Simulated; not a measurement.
Input and command of a plane-wave DFT calculation:

```yaml
crystal:
  lattice:
    - [3.5150948846, 0.0, 0.0]
    - [0.0, 3.5150948846, 0.0]
    - [0.0, 0.0, 3.4096420381]
  atoms:
    - { symbol: Li, position: [0.5, 0.5, 0.5] }
    - { symbol: Pb, position: [0.0, 0.0, 0.0] }
basis:
  ecutwfc: 420
kpoints:
  mp_grid: { grid: [14, 14, 14] }
hamiltonian:
  xc: pbesol
scf:
  occupations: { method: gaussian, width: 0.1 }
output:
  forces: true
  stress: true
  eigenvalues: true
```

```bash
dft run input.yaml --threads 1 --pin off --max-ram 2560MiB --backend cpu --events-out ev --progress --plain --runs-dir out
```

Processor: Arm Neoverse V1, 1 thread, on a host shared with other jobs.

How long does it run, and how much memory does it take?

About 9.1 s on 1 thread of Arm Neoverse V1, on a shared host, peak memory 0.41 GiB. It solves 13 bands at 288 k points (the mesh reduced by symmetry) with about 799 plane waves, in 7 SCF iterations.
